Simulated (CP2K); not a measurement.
**TiNi: equation of state with LDA**

TiNi:

```
Ni Ti
1.0
     2.98807    0.00000    0.00000
     0.00000    2.98807    0.00000
     0.00000    0.00000    2.98807
Ni Ti
1 1
Direct
  0.00000 0.00000 0.00000
  0.50000 0.50000 0.50000
```

The cell comes from a database or a generator and needn't be the stable form of this composition.

- Program: CP2K 2026.2
- Task: equation of state
- Functional: LDA
- Potentials or basis: GTH_POTENTIALS Ni GTH-PADE-q18, Ti GTH-PADE-q12; TZVP-MOLOPT-SR-GTH basis
- Density cutoff: 8163 eV
- k mesh: 9 × 9 × 9
- Occupations: fermi-dirac, width 0.1 eV
- Spin: collinear spin, ferromagnetic start
- Starting moments: [1.0, 1.0] μB

The equilibrium volume is 12.65 Å³/atom, the bulk modulus is 195 GPa and the pressure derivative of the bulk modulus is 4.3.

Energy against volume, from the lowest point:
| volume (Å³/atom) | energy (meV/atom) |
| --- | --- |
| 12.539 | 0.00 |
| 12.806 | 0.57 |
| 13.073 | 7.55 |
| 13.340 | 20.27 |
| 13.606 | 38.13 |
| 13.873 | 60.59 |
| 14.140 | 87.16 |

All runs of the series together: 11 min on 1 thread of Arm Neoverse V2, with other jobs on the host.

Caveat: the basis of atomic orbitals isn't converged, which shifts pressures, moduli and gaps.
